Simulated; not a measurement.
A relaxation computed with an electronic-structure code, from input to last step.

```yaml
crystal:
  lattice:
    - [0.0, 0.0, 7.3897020225]
    - [0.0, 7.1214627234, 3.6948510112]
    - [-7.1214627234, 0.0, 3.6948510112]
  atoms:
    - { symbol: Zr, position: [0.0033711512, 0.6724253165, 0.8227970663] }
    - { symbol: Zr, position: [0.503385877, 0.672872179, 0.8242377188] }
    - { symbol: Zr, position: [0.5006424507, 0.324896415, 0.1744451999] }
    - { symbol: Zr, position: [0.0040897804, 0.3188471931, 0.1733717287] }
    - { symbol: Zr, position: [0.32643249, 0.1687357549, 0.6777292093] }
    - { symbol: Zr, position: [0.8327317919, 0.1735224587, 0.6711863473] }
    - { symbol: Zr, position: [0.1750275031, 0.8256234362, 0.3261705893] }
    - { symbol: Si, position: [0.6734507926, 0.8240861989, 0.3248687965] }
    - { symbol: Zr, position: [0.999026508, 0.00328353, 0.0004907571] }
    - { symbol: Zr, position: [0.5012728514, 0.9952088163, 0.9992552887] }
    - { symbol: Zr, position: [0.0011249688, 0.5034316953, 0.4996257918] }
    - { symbol: Zr, position: [0.4996257207, 0.4995372974, 0.4958568536] }
    - { symbol: Si, position: [0.2521551176, 0.1251615075, 0.3749196388] }
    - { symbol: Si, position: [0.7498040166, 0.1225034064, 0.3759800686] }
    - { symbol: Si, position: [0.7549282579, 0.8750269255, 0.6208513419] }
    - { symbol: Si, position: [0.2428042355, 0.875719942, 0.6230097444] }
    - { symbol: Si, position: [0.1302184571, 0.6187761977, 0.1195564005] }
    - { symbol: Si, position: [0.6247367552, 0.621086126, 0.1206861706] }
    - { symbol: Si, position: [0.8713773881, 0.3746942876, 0.8735374238] }
    - { symbol: Zr, position: [0.3730932527, 0.3778247464, 0.8777469157] }
  symmetry: { detect: false }
basis:
  ecutwfc: 420
kpoints:
  mp_grid: { grid: [2, 2, 2], shift: [0.5, 0.5, 0.5] }
hamiltonian:
  xc: pbe
scf:
  occupations: { method: gaussian, width: 0.1 }
  lower_state_search: "off"
output:
  forces: true
  stress: true
  eigenvalues: true
relax:
  adjacent_minimum: "off"
  f_tol: 0.04
  max_steps: 50
  cell: { stress_tol: 0.3 }
```

```bash
dft run input.yaml --threads 4 --pin off --max-ram 9216MiB --backend cpu --events-out ev --progress --plain --runs-dir out
```

Computed with DFT PBE, scalar-relativistic, plane waves, PAW.

Of 10 frames 10 are shown, positions in Å and forces in eV/Å; the SCF threshold varies from step to step. Steps run on the plane waves of an earlier cell, with a Pulay correction in the pressure. The basis is chosen afresh for the last frame, the zero of the energies, and at times for earlier ones too; energy and pressure can step there, also at an unchanged geometry. Where two frames share a geometry here, they differ by under 2 meV/atom and 0.3 GPa.

```xyz
20
Lattice="0.0000 0.0000 7.3897 0.0000 7.1215 3.6949 -7.1215 0.0000 3.6949" Properties=species:S:1:pos:R:3:forces:R:3 pbc="T T T" step=1 free_energy_over_end_meV_per_atom=75.75 pressure_GPa=3.74
Zr   -5.8595    4.7887    5.5495   -0.0192    0.3975   -0.8327
Zr   -5.8698    4.7918    9.2515    0.0441    0.8981    0.2895
Zr   -1.2423    2.3137    5.5446   -0.6728    0.0994    0.5222
Zr   -1.2347    2.2707    1.8489   -0.4110    0.1391   -0.7116
Zr   -4.8264    1.2016    5.5398    0.9109   -0.5313   -0.7043
Zr   -4.7798    1.2357    9.2747    0.9730   -0.9478    0.1101
Zr   -2.3228    5.8796    5.5491    0.0280    0.1556   -0.3801
Si   -2.3135    5.8687    9.2218    0.2387   -0.2382    0.1568
Zr   -0.0035    0.0234    7.3965   -0.3271   -0.7485   -0.4015
Zr   -7.1162    7.0873   11.0735   -0.3914   -1.1677    0.6077
Zr   -3.5581    3.5852    3.7145    0.4596    0.0841   -0.4215
Zr   -3.5312    3.5574    7.3699    1.1950    0.3613    0.5681
Si   -2.6700    0.8913    3.7111   -0.6099   -0.1699   -0.2305
Si   -2.6775    0.8724    7.3826   -0.3118    0.0423    0.2636
Si   -4.4214    6.2315   11.1057   -0.1906    0.3059    0.1099
Si   -4.4367    6.2364    7.3318   -0.0409    0.4927    0.3344
Si   -0.8514    4.4066    3.6903   -1.8187    1.8865    0.1508
Si   -0.8595    4.4230    7.3574   -0.0367   -0.0552    0.4685
Si   -6.2209    2.6684   11.0512   -0.1996    0.1853    0.4160
Zr   -6.2508    2.6907    7.3962    1.1803   -1.1890   -0.3152
20
Lattice="-0.0059 0.0120 7.4698 -0.0797 7.2468 3.7464 -7.2437 0.0828 3.7406" Properties=species:S:1:pos:R:3:forces:R:3 pbc="T T T" step=2 free_energy_over_end_meV_per_atom=34.92 pressure_GPa=-1.68
Zr   -6.0168    4.9974    5.5358    0.3641   -0.3562    0.3740
Zr   -6.0503    5.0741    9.4030   -0.0750   -0.2750   -0.3107
Zr   -1.3956    2.4049    5.6669    0.2028   -0.0011   -0.3921
Zr   -1.3402    2.3477    1.7964    0.3961   -0.3474    0.3657
Zr   -4.7990    1.2176    5.5105   -0.2706    0.2251    0.3635
Zr   -4.7735    1.2133    9.4084   -0.5587    0.4547   -0.3981
Zr   -2.4337    6.0336    5.5928    0.0742   -0.1796    0.1095
Si   -2.4042    5.9906    9.3543    0.2750   -0.2915    0.1801
Zr   -0.0607   -0.0461    7.3987   -0.0058    0.3787   -0.0881
Zr   -7.3820    7.1547   11.3234   -0.1114    0.7722    0.0596
Zr   -3.6144    3.7105    3.6778   -0.2441    0.0796   -0.0739
Zr   -3.4825    3.7243    7.5693   -0.7963    0.1250    0.0943
Si   -2.7604    0.9309    3.7252    0.3943    0.1277   -0.0886
Si   -2.7722    0.9338    7.4925   -0.1684    0.1067   -0.0235
Si   -4.5907    6.4342   11.2450   -0.0831    0.2512   -0.0342
Si   -4.5959    6.4211    7.4526   -0.1017   -0.3107   -0.0371
Si   -0.9931    4.5789    3.7506    0.0915   -0.1561    0.0261
Si   -0.9135    4.4968    7.4988    0.1217   -0.0457   -0.1775
Si   -6.3754    2.8018   11.2044    0.1935   -0.2186   -0.0512
Zr   -6.3595    2.7873    7.4465    0.3019   -0.3389    0.1026
20
Lattice="-0.0145 0.0171 7.4213 -0.1364 7.2379 3.7271 -7.2361 0.1377 3.7246" Properties=species:S:1:pos:R:3:forces:R:3 pbc="T T T" step=3 free_energy_over_end_meV_per_atom=18.70 pressure_GPa=-0.66
Zr   -6.0256    5.0193    5.5224    0.1296   -0.1152    0.1881
Zr   -6.1105    5.1147    9.3327   -0.0539   -0.0905   -0.2250
Zr   -1.4218    2.4313    5.6095    0.0614    0.0179   -0.2561
Zr   -1.3340    2.3361    1.7994    0.1280   -0.1178    0.1848
Zr   -4.8294    1.2823    5.4792   -0.1534    0.1168    0.2065
Zr   -4.8134    1.2720    9.3453   -0.2689    0.2263   -0.2766
Zr   -2.4811    6.0376    5.5529   -0.0342   -0.0044   -0.0241
Si   -2.3286    5.8718    9.3933    0.3728   -0.3580    0.0559
Zr   -0.0848   -0.0156    7.3260   -0.0380    0.1602   -0.0637
Zr   -7.4533    7.2367   11.2753   -0.1242    0.3292    0.0713
Zr   -3.6580    3.7532    3.6323   -0.1087    0.0708   -0.0468
Zr   -3.5452    3.7679    7.5460   -0.3456    0.1325    0.0765
Si   -2.7654    0.9508    3.7029    0.1856    0.1471   -0.0453
Si   -2.8041    0.9794    7.4374   -0.0908    0.0643   -0.0151
Si   -4.6632    6.4913   11.1656   -0.0559    0.1265   -0.0170
Si   -4.6394    6.4516    7.4209   -0.1330   -0.1518   -0.0113
Si   -1.0120    4.5643    3.7323    0.1673   -0.2005    0.1329
Si   -0.9508    4.5012    7.4513    0.0736   -0.0422   -0.1413
Si   -6.3932    2.8455   11.1291    0.0745   -0.0759   -0.0217
Zr   -6.3665    2.8217    7.4108    0.2139   -0.2353    0.2279
20
Lattice="-0.0069 0.0071 7.3982 -0.1769 7.2262 3.7059 -7.2251 0.1769 3.7058" Properties=species:S:1:pos:R:3:forces:R:3 pbc="T T T" step=4 free_energy_over_end_meV_per_atom=8.84 pressure_GPa=0.17
Zr   -6.0432    5.0310    5.5065   -0.0584    0.0034    0.0158
Zr   -6.1367    5.1371    9.2700   -0.0180    0.0425   -0.0376
Zr   -1.4351    2.4361    5.5640   -0.0446    0.0269   -0.0352
Zr   -1.3306    2.3415    1.8020    0.0013    0.0656    0.0150
Zr   -4.8481    1.3230    5.4622   -0.0447    0.0414   -0.0057
Zr   -4.8284    1.3052    9.2980   -0.0202    0.0151    0.0424
Zr   -2.5222    6.0484    5.5116   -0.0741    0.0636   -0.0602
Si   -2.2105    5.7241    9.4005    0.2933   -0.2554   -0.2307
Zr   -0.0972   -0.0086    7.2857   -0.0245    0.0241   -0.0271
Zr   -7.5031    7.2826   11.2344   -0.0930   -0.0095    0.0412
Zr   -3.6857    3.7906    3.5958   -0.0353    0.0119   -0.0185
Zr   -3.5808    3.8017    7.5268    0.0003    0.0898    0.0385
Si   -2.7675    0.9786    3.6804   -0.0333    0.0426   -0.0037
Si   -2.8155    1.0099    7.4035   -0.0483    0.0077   -0.0371
Si   -4.7106    6.5175   11.1095   -0.0080    0.0480   -0.0360
Si   -4.6809    6.4690    7.3828   -0.0409    0.0334    0.0169
Si   -1.0067    4.5317    3.7446    0.1674   -0.1728    0.1947
Si   -0.9646    4.4890    7.4003    0.0165   -0.0202   -0.0868
Si   -6.3886    2.8627   11.0774   -0.0041    0.0158   -0.0005
Zr   -6.3504    2.8270    7.4002    0.0686   -0.0739    0.2145
20
Lattice="-0.0043 0.0042 7.4212 -0.1993 7.2173 3.7146 -7.2165 0.1992 3.7147" Properties=species:S:1:pos:R:3:forces:R:3 pbc="T T T" step=5 free_energy_over_end_meV_per_atom=3.12 pressure_GPa=0.37
Zr   -6.0768    5.0455    5.5311   -0.0208   -0.0232   -0.0388
Zr   -6.1342    5.1624    9.2929   -0.0447    0.0558    0.0195
Zr   -1.4559    2.4255    5.5773   -0.0465    0.0516    0.0299
Zr   -1.3373    2.3684    1.8164    0.0204    0.0223   -0.0352
Zr   -4.8670    1.3577    5.4823    0.0282   -0.0269   -0.0500
Zr   -4.8281    1.3178    9.3342   -0.0154    0.0212    0.0746
Zr   -2.5644    6.0714    5.5356    0.0116    0.0000   -0.0634
Si   -2.0838    5.5891    9.3502    0.1860   -0.1706   -0.1193
Zr   -0.1133   -0.0062    7.3013   -0.0307   -0.0264   -0.0302
Zr   -7.5281    7.2955   11.2632   -0.0289    0.0444   -0.0020
Zr   -3.6972    3.8170    3.5945    0.0073    0.0199   -0.0262
Zr   -3.5882    3.8188    7.5490   -0.0446    0.0293   -0.0078
Si   -2.7769    0.9937    3.6966   -0.0082    0.0623   -0.0232
Si   -2.8241    1.0256    7.4277   -0.0244    0.0271    0.0016
Si   -4.7344    6.5329   11.1413   -0.0295    0.0165    0.0055
Si   -4.7021    6.4847    7.4112   -0.0678    0.0033   -0.0157
Si   -1.0111    4.5200    3.8015    0.0677   -0.0669    0.0844
Si   -0.9605    4.4687    7.3780   -0.0328    0.0266   -0.0563
Si   -6.3896    2.8796   11.0997    0.0111   -0.0025    0.0408
Zr   -6.3468    2.8374    7.4558    0.0621   -0.0639    0.2117
20
Lattice="0.0035 -0.0036 7.4244 -0.2168 7.2301 3.7087 -7.2306 0.2168 3.7088" Properties=species:S:1:pos:R:3:forces:R:3 pbc="T T T" step=6 free_energy_over_end_meV_per_atom=1.68 pressure_GPa=0.19
Zr   -6.1271    5.0500    5.5197    0.0331    0.0216   -0.0086
Zr   -6.1630    5.2035    9.2963    0.0271    0.0181   -0.0267
Zr   -1.4807    2.4374    5.5871   -0.0228   -0.0187   -0.0224
Zr   -1.3283    2.4012    1.8105   -0.0204   -0.0254   -0.0063
Zr   -4.8839    1.3739    5.4780   -0.0076    0.0196   -0.0292
Zr   -4.8362    1.3286    9.3554    0.0672   -0.0643    0.0797
Zr   -2.5971    6.1035    5.5283   -0.0245    0.0167    0.0390
Si   -1.9590    5.4656    9.2770   -0.1760    0.1672    0.3501
Zr   -0.1286   -0.0168    7.2863   -0.0247   -0.0210   -0.0492
Zr   -7.5658    7.3356   11.2525    0.0078   -0.0037   -0.0398
Zr   -3.7110    3.8556    3.5712    0.0152    0.0170   -0.0531
Zr   -3.6140    3.8404    7.5427    0.0094   -0.0062   -0.0343
Si   -2.7776    1.0250    3.6899   -0.1020   -0.0970   -0.0136
Si   -2.8375    1.0457    7.4384   -0.0313   -0.0395   -0.0049
Si   -4.7713    6.5601   11.1479    0.0420    0.0251   -0.0048
Si   -4.7499    6.4995    7.3981    0.0974    0.0992   -0.0121
Si   -1.0087    4.5144    3.8323   -0.0453    0.0454   -0.0608
Si   -0.9785    4.4839    7.3440    0.1677   -0.1738   -0.3077
Si   -6.3934    2.8851   11.0953   -0.0656    0.0693    0.0199
Zr   -6.3536    2.8448    7.5006    0.0534   -0.0497    0.1846
20
Lattice="0.0067 -0.0066 7.4647 -0.2253 7.2186 3.7260 -7.2183 0.2253 3.7259" Properties=species:S:1:pos:R:3:forces:R:3 pbc="T T T" step=7 free_energy_over_end_meV_per_atom=0.54 pressure_GPa=-0.11
Zr   -6.1079    5.0239    5.5477    0.0008   -0.0094   -0.0325
Zr   -6.1676    5.2427    9.3322   -0.0181   -0.0121    0.0617
Zr   -1.5211    2.4452    5.6062    0.0085    0.0159    0.0616
Zr   -1.3032    2.3850    1.8218    0.0110   -0.0001   -0.0317
Zr   -4.9086    1.4102    5.5076   -0.0179    0.0212    0.0491
Zr   -4.7869    1.2896    9.4177   -0.0861    0.0849    0.0650
Zr   -2.5970    6.0930    5.5404    0.0246   -0.0250    0.0156
Si   -1.9835    5.4791    9.3533    0.0240   -0.0232   -0.0009
Zr   -0.1273   -0.0141    7.2821   -0.0205   -0.0483    0.0269
Zr   -7.5622    7.3242   11.3123   -0.0460   -0.0032   -0.0394
Zr   -3.7151    3.8543    3.5432    0.0471    0.0239    0.0291
Zr   -3.6029    3.8397    7.5866    0.0019    0.0464   -0.0413
Si   -2.7714    1.0098    3.7110    0.0050    0.0058    0.0008
Si   -2.8364    1.0455    7.4716    0.0573    0.0508   -0.0166
Si   -4.7677    6.5571   11.1979   -0.0520   -0.0555   -0.0169
Si   -4.7329    6.4925    7.4365   -0.0039   -0.0055    0.0027
Si   -1.0065    4.5025    3.8334   -0.0109    0.0094   -0.0557
Si   -0.9692    4.4649    7.3728    0.0000    0.0007    0.0745
Si   -6.3937    2.8964   11.1183    0.0429   -0.0427   -0.0715
Zr   -6.3371    2.8402    7.6657    0.0322   -0.0338   -0.0806
20
Lattice="0.0067 -0.0067 7.4278 -0.2319 7.2316 3.7074 -7.2317 0.2319 3.7074" Properties=species:S:1:pos:R:3:forces:R:3 pbc="T T T" step=8 free_energy_over_end_meV_per_atom=0.25 pressure_GPa=-0.02
Zr   -6.1245    5.0429    5.5161   -0.0160    0.0107    0.0156
Zr   -6.1801    5.2397    9.2926    0.0117    0.0234   -0.0396
Zr   -1.5090    2.4471    5.5852   -0.0234   -0.0111   -0.0395
Zr   -1.3120    2.3917    1.8086   -0.0120    0.0157    0.0158
Zr   -4.9121    1.4109    5.4800    0.0014    0.0002   -0.0164
Zr   -4.8135    1.3126    9.3760    0.0165   -0.0168    0.0038
Zr   -2.6051    6.1040    5.5143   -0.0151    0.0142    0.0135
Si   -1.9961    5.4949    9.3115   -0.0009    0.0005   -0.0042
Zr   -0.1300   -0.0239    7.2656    0.0059    0.0411   -0.0228
Zr   -7.5918    7.3443   11.2438    0.0171   -0.0288    0.0191
Zr   -3.7158    3.8678    3.5453   -0.0400   -0.0081   -0.0230
Zr   -3.6138    3.8588    7.5364    0.0302   -0.0168    0.0191
Si   -2.7807    1.0173    3.6925    0.0051   -0.0089    0.0096
Si   -2.8443    1.0566    7.4364   -0.0123   -0.0307   -0.0029
Si   -4.7897    6.5752   11.1438    0.0313    0.0115   -0.0027
Si   -4.7497    6.5113    7.4000    0.0076   -0.0048    0.0093
Si   -1.0075    4.5062    3.8107    0.0128   -0.0123    0.0044
Si   -0.9730    4.4717    7.3451   -0.0012    0.0017   -0.0074
Si   -6.4016    2.9006   11.0605   -0.0089    0.0090    0.0302
Zr   -6.3475    2.8464    7.5910   -0.0097    0.0106    0.0182
20
Lattice="0.0075 -0.0075 7.4357 -0.2262 7.2269 3.7106 -7.2269 0.2261 3.7106" Properties=species:S:1:pos:R:3:forces:R:3 pbc="T T T" step=9 free_energy_over_end_meV_per_atom=0.17 pressure_GPa=0.00
Zr   -6.1171    5.0352    5.5224   -0.0035   -0.0054   -0.0009
Zr   -6.1733    5.2372    9.2981    0.0033    0.0021   -0.0020
Zr   -1.5117    2.4457    5.5874   -0.0024   -0.0037   -0.0012
Zr   -1.3098    2.3895    1.8119    0.0054    0.0035   -0.0016
Zr   -4.9098    1.4082    5.4847   -0.0002    0.0005    0.0029
Zr   -4.8052    1.3037    9.3868    0.0007   -0.0008    0.0011
Zr   -2.5991    6.0984    5.5204   -0.0005    0.0010   -0.0062
Si   -1.9884    5.4878    9.3185   -0.0021    0.0018    0.0023
Zr   -0.1290   -0.0205    7.2673   -0.0032    0.0004   -0.0030
Zr   -7.5778    7.3316   11.2576   -0.0062   -0.0018    0.0025
Zr   -3.7146    3.8619    3.5422   -0.0007    0.0037   -0.0028
Zr   -3.6061    3.8503    7.5470    0.0018    0.0058    0.0025
Si   -2.7763    1.0115    3.6970    0.0031    0.0016    0.0042
Si   -2.8405    1.0503    7.4429    0.0035   -0.0049   -0.0021
Si   -4.7777    6.5658   11.1536    0.0044   -0.0024   -0.0026
Si   -4.7392    6.5018    7.4075   -0.0011   -0.0032    0.0042
Si   -1.0042    4.5035    3.8129    0.0029   -0.0031    0.0039
Si   -0.9682    4.4675    7.3511    0.0002   -0.0001   -0.0010
Si   -6.3965    2.8951   11.0725   -0.0017    0.0014    0.0048
Zr   -6.3407    2.8394    7.6074   -0.0037    0.0034   -0.0050
20
Lattice="0.0075 -0.0075 7.4357 -0.2262 7.2269 3.7106 -7.2269 0.2261 3.7106" Properties=species:S:1:pos:R:3:forces:R:3 pbc="T T T" step=10 free_energy_over_end_meV_per_atom=0.00 pressure_GPa=0.00
Zr   -6.1171    5.0352    5.5224   -0.0036   -0.0053   -0.0010
Zr   -6.1733    5.2372    9.2981    0.0033    0.0020   -0.0020
Zr   -1.5117    2.4457    5.5874   -0.0023   -0.0036   -0.0012
Zr   -1.3098    2.3895    1.8119    0.0053    0.0036   -0.0016
Zr   -4.9098    1.4082    5.4847   -0.0002    0.0005    0.0029
Zr   -4.8052    1.3037    9.3868    0.0007   -0.0008    0.0011
Zr   -2.5991    6.0984    5.5204   -0.0005    0.0011   -0.0062
Si   -1.9884    5.4878    9.3185   -0.0021    0.0018    0.0023
Zr   -0.1290   -0.0205    7.2673   -0.0031    0.0004   -0.0029
Zr   -7.5778    7.3316   11.2576   -0.0062   -0.0018    0.0025
Zr   -3.7146    3.8619    3.5422   -0.0006    0.0035   -0.0027
Zr   -3.6061    3.8503    7.5470    0.0019    0.0058    0.0025
Si   -2.7763    1.0115    3.6970    0.0030    0.0017    0.0042
Si   -2.8405    1.0503    7.4429    0.0036   -0.0050   -0.0021
Si   -4.7777    6.5658   11.1536    0.0044   -0.0026   -0.0026
Si   -4.7392    6.5018    7.4075   -0.0012   -0.0031    0.0042
Si   -1.0042    4.5035    3.8129    0.0029   -0.0031    0.0038
Si   -0.9682    4.4675    7.3511    0.0001    0.0000   -0.0010
Si   -6.3965    2.8951   11.0725   -0.0017    0.0014    0.0048
Zr   -6.3407    2.8394    7.6074   -0.0038    0.0035   -0.0049
```

Time: 76 s on 4 threads of Arm Neoverse V1, with other jobs on the host, peak memory 1.1 GiB.

The k mesh is coarse.